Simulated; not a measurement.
Single points with PBE, PAW, spin-restricted, at the geometries given.

Problem. Rank them by band gap on the k mesh, smallest first (a metal counts as zero).
A.
Cs2SiAs2 (420 eV, 5×5×5 mesh on the cell that ran, as a rule the primitive one, fermi-dirac 0.1 eV)
```
Cs Si As
1.0
     0.00000    0.00000    6.41212
     7.20365   -3.78086    3.20606
     7.20365    3.78086   -3.20606
Cs Si As
4 2 4
Direct
  0.33560 0.01730 0.68850
  0.66440 0.98270 0.31150
  0.16440 0.68850 0.01730
  0.83560 0.31150 0.98270
  0.25000 0.50000 0.50000
  0.75000 0.50000 0.50000
  0.34580 0.74520 0.43680
  0.65420 0.25480 0.56320
  0.15420 0.43680 0.74520
  0.84580 0.56320 0.25480
```
B.
BeCl2 (420 eV, 6×6×6 mesh on the cell that ran, as a rule the primitive one, fermi-dirac 0.1 eV)
```cif
data_structure
_symmetry_space_group_name_H-M 'Ibam'
_symmetry_Int_Tables_number 72
_cell_length_a 5.3996
_cell_length_b 10.0884
_cell_length_c 5.3743
_cell_angle_alpha 90.000
_cell_angle_beta 90.000
_cell_angle_gamma 90.000
_cell_volume 292.76
loop_
_atom_site_label
_atom_site_type_symbol
_atom_site_symmetry_multiplicity
_atom_site_Wyckoff_symbol
_atom_site_fract_x
_atom_site_fract_y
_atom_site_fract_z
_atom_site_occupancy
Cl1 Cl 8 j 0.21420 0.11501 0.50000 1
Be1 Be 4 a 0.00000 0.00000 0.75000 1
```
C.
CaF2 (420 eV, 8×8×8 mesh on the cell that ran, as a rule the primitive one, fermi-dirac 0.1 eV)
Space group Fm-3m (No. 225). a = 5.528 Å, b = 5.528 Å, c = 5.528 Å, α = 90.00°, β = 90.00°, γ = 90.00°
```json
{"atom": "Ca", "site": "4b", "symmetry": "m-3m", "x": "0.5000", "y": "0.0000", "z": "0.0000"}
{"atom": "F", "site": "8c", "symmetry": "-43m", "x": "0.2500", "y": "0.7500", "z": "0.7500"}
```

Solution. A (1.18 eV), B (6.07 eV), C (7.09 eV).

Origins: BeCl2, a known structure type with other elements, at an estimated volume; Cs2SiAs2, a database entry at a rescaled volume; CaF2, a database entry at a rescaled volume.

Cost: 3 timed runs behind this (inputs of 3 to 10 atoms) took 12 s to 3.2 min of wall time each, on one thread (processor not recorded). The program was a development build.
